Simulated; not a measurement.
The system is BePd.

```xyz
2
Lattice="2.8130 0.0000 0.0000 0.0000 2.8130 0.0000 0.0000 0.0000 2.8130" Properties=species:S:1:pos:R:3 pbc="T T T"
Pd    1.4065    1.4065    1.4065
Be    0.0000    0.0000    0.0000
```

| Item | Value |
| --- | --- |
| Program | unnamed code |
| Task | relaxation of cell and atoms |
| Functional | LDA |
| Potentials or basis | built-in PAW |
| Cutoff | 420 eV (not typed: the program's choice for these potentials) |
| k mesh | 9 × 9 × 9 |
| Occupations | fermi-dirac, width 0.05 eV |
| Spin | no spin polarisation |

At the start: volume 11.13 Å³/atom.

Q: Where does the relaxation end?

A: It ends after 5 steps and the volume is 10.66 Å³/atom (-4.2 %); space group Pm-3m (No. 221, to 0.05 Å).

Step by step:
| step | energy change (eV) | largest force (eV/Å) | volume (Å³) |
| --- | --- | --- | --- |
| 1 | 0.0000 | 0.0000 | 22.26 |
| 2 | -0.0241 | 0.0000 | 21.12 |
| 3 | -0.0252 | 0.0000 | 21.33 |
| 4 | -0.0252 | 0.0000 | 21.31 |
| 5 | -0.0250 | 0.0000 | 21.31 |

Final structure:
```
Pd Be
1.0
     2.77258    0.00000    0.00000
     0.00000    2.77258    0.00000
     0.00000    0.00000    2.77258
Pd Be
1 1
Direct
  0.50000 0.50000 0.50000
  0.00000 0.00000 0.00000
```

Caveat: the plane-wave basis is chosen anew once the cell has moved, so the energies of steps on either side of that aren't comparable; the PAW data sets come from PBE, with cores solved anew for the run's functional, which leaves a small shift of forces and pressure.

The LDA cell relaxation behind this (2 atoms in its input) took 2.5 s on 2 threads of Arm Neoverse V1, with a peak memory of 0.27 GiB. The command was `dft run input.yaml --threads 2 --pin off --max-ram 5632MiB --backend cpu --events-out ev --progress --plain --runs-dir out`. The host was shared, and the program was a development build.
